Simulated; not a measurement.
# CaSi$_{2}$: how the energy converges with the cutoff

CaSi$_{2}$, R-3m, a = 3.870 Å, c = 30.348 Å. The structure is a Materials Project entry; whether it is the stable form wasn't checked. The program: PBEsol, PAW, cutoff varied, Γ-centred 12×12×12 mesh on 6 atoms, Gaussian smearing 0.10 eV; no spin polarisation. Single points at one geometry, the cutoff alone changed; ΔE is the energy at zero smearing over the run at 850 eV (runs within 0.3 meV/atom of it are left out). The runs up to 380 eV lie under the cutoff recommended for these PAW datasets.

| cutoff (eV) | ΔE (meV/atom) |
| --- | --- |
| 150 | ? |
| 200 | 568.81 |
| 250 | 100.52 |
| 300 | 20.23 |
| 350 | 3.64 |
| 380 | 1.19 |

Assume ΔE falls exponentially with the cutoff, fit y = ln ΔE against x, the cutoff in eV, to the other rows, and predict the missing value.

y = 6.344, 4.610, 3.007, 1.292, 0.174. Means x = 296.0, y = 3.0854; Σ(Δx)² = 21320, ΣΔxΔy = -724.7; the slope is their ratio. y = 13.15 − 0.03399 x, a factor of ten per 68 eV. At 150 eV this gives ΔE = 3138.50 meV/atom. The run gave 2959.02, a ratio of 1.06. The decay is steady over these rows.

Run times: 12 of the runs behind this (PBEsol single point; inputs of 6 atoms) took 19 to 94 s of wall time each (median 41 s), on one thread (processor not recorded). The program was a development build.
